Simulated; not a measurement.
How far is PAW off for NaTiS₂?

```
Na Ti S
1.0
     1.69519    0.95844    6.84632
    -1.77381    0.97579    6.86367
    -0.02429   -2.03713    6.87001
Na Ti S
1 1 2
Direct
  0.50000 0.50000 0.50000
  0.00000 0.00000 0.00000
  0.27400 0.27400 0.27400
  0.72600 0.72600 0.72600
```

Atoms are numbered in the order listed.

The geometry is COD entry 1538532, unchecked; take it as a test cell. The listed cell was then made from it by scaling, straining or moving an atom.

Spin polarisation is left out, and whether a magnetic state lies lower isn't shown here.

Methods: DFT, LDA, PAW with the program's default frozen-core files, scalar-relativistic; DFT, LDA, all-electron PAW with datasets made for the crystal, scalar-relativistic; DFT, LDA, all-electron LAPW, scalar-relativistic.

For PAW: a Γ-centred 11×11×11 k mesh, Fermi–Dirac smearing of 0.08 eV, cutoff 420 eV, no spin polarisation; the PAW files were made with PBE, and the program remakes their frozen cores for this functional. The crystal-made all-electron datasets (AE datasets) take a cutoff of 280 eV at this cell. LAPW targets a basis error of 1 meV/atom. The runs share mesh, smearing and spin set-up. Plane-wave (PAW) pressures include the program's estimate of the Pulay term.

Stress and pressure are positive in compression.

The change that made this cell: equal xy, yz and zx engineering shear strains of -1 %.

```
             quantity     PAW  AE datasets    LAPW
       pressure (GPa)    5.83         5.86    5.86
      stress xx (GPa)    5.90         5.93    5.93
      stress yy (GPa)    5.16         5.19    5.19
      stress zz (GPa)    6.43         6.46    6.46
      stress yz (GPa)    0.74         0.74    0.74
      stress xz (GPa)    1.10         1.11    1.11
      stress xy (GPa)    0.94         0.94    0.94
force on S3, z (eV/Å)  -2.805       -2.810  -2.810
```

PAW's pressure differs from the LAPW value by -0.03 GPa.

Time and hardware: 3 timed runs behind this (inputs of 4 atoms) took 63 s to 6 min of wall time each, on one thread of Arm Neoverse V2. Launch command: `dft run input.yaml --threads 1 --pin off --max-ram 4096MiB --backend cpu --events-out ev --progress --plain --runs-dir out`. The hosts were shared, so the times are rough. The program was a development build.
